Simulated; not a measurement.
# SiO2: frozen normal mode

Computed with DFT PBE, scalar-relativistic, plane waves, PAW. Cutoff 420 eV, Γ-centred 6×6×6 k-points, Gaussian smearing of 0.05 eV. No spin polarisation. Energies are free energies at this smearing, counted from the undisturbed cell; pressure is positive in compression.

Zero of the scan (relaxed at this level; this form isn't the usual structure):

```
CELL_PARAMETERS angstrom
4.02004 2.32097 2.63189
-4.02004 2.32097 2.63189
0.00000 -4.64194 2.63189
ATOMIC_POSITIONS crystal
Si 0.71468 0.28532 0.50000
Si 0.50000 0.71468 0.28532
Si 0.28532 0.50000 0.71468
O 0.30935 0.69065 0.50000
O 0.50000 0.30935 0.69065
O 0.69065 0.50000 0.30935
O 0.00000 0.33402 0.66598
O 0.66598 0.00000 0.33402
O 0.33402 0.66598 0.00000
```

A zone-centre mode of this cell is frozen in: each atom moves by x times its row below, so x is the largest displacement.
```
atom ux uy uz
 Si1   0.000  -0.265  -0.011
 Si2   0.230   0.133  -0.011
 Si3  -0.230   0.133  -0.011
  O4   0.000   0.231  -0.511
  O5  -0.200  -0.115  -0.511
  O6   0.200  -0.115  -0.511
  O7  -0.734  -0.424   0.531
  O8   0.734  -0.424   0.531
  O9   0.000   0.848   0.531
```

```tsv
x (Å)	ΔE (meV/cell)	force along the mode (eV/Å)	gap on the mesh (eV)
-0.2000	24.1	0.36	5.56
-0.1000	3.8	0.09	5.57
0.0000	0.0	0.00	5.57
0.0250	0.2	-0.02	5.57
0.0500	0.8	-0.03	5.57
0.0750	1.9	-0.06	5.57
0.1250	6.6	-0.13	5.57
0.1500	10.6	-0.19	5.57
0.1750	16.3	-0.27	5.56
```

By symmetry 0.2000 repeats -0.2000, -0.1500 repeats 0.1500, 0.1000 repeats -0.1000, -0.0500 repeats 0.0500 in energy, with the opposite slope along the path.

Run times: 9 of the runs behind this (PBE single point; inputs of 9 atoms) needed 7 to 17 s of wall time each (median 7.1 s), on 2 threads of Arm Neoverse N1 or Arm Neoverse V2. Launch command: `dft run input.yaml --threads 2 --pin off --max-ram 5120MiB --backend cpu --events-out ev --progress --plain --runs-dir out`. The hosts were shared, so the times are rough. The program was a development build.
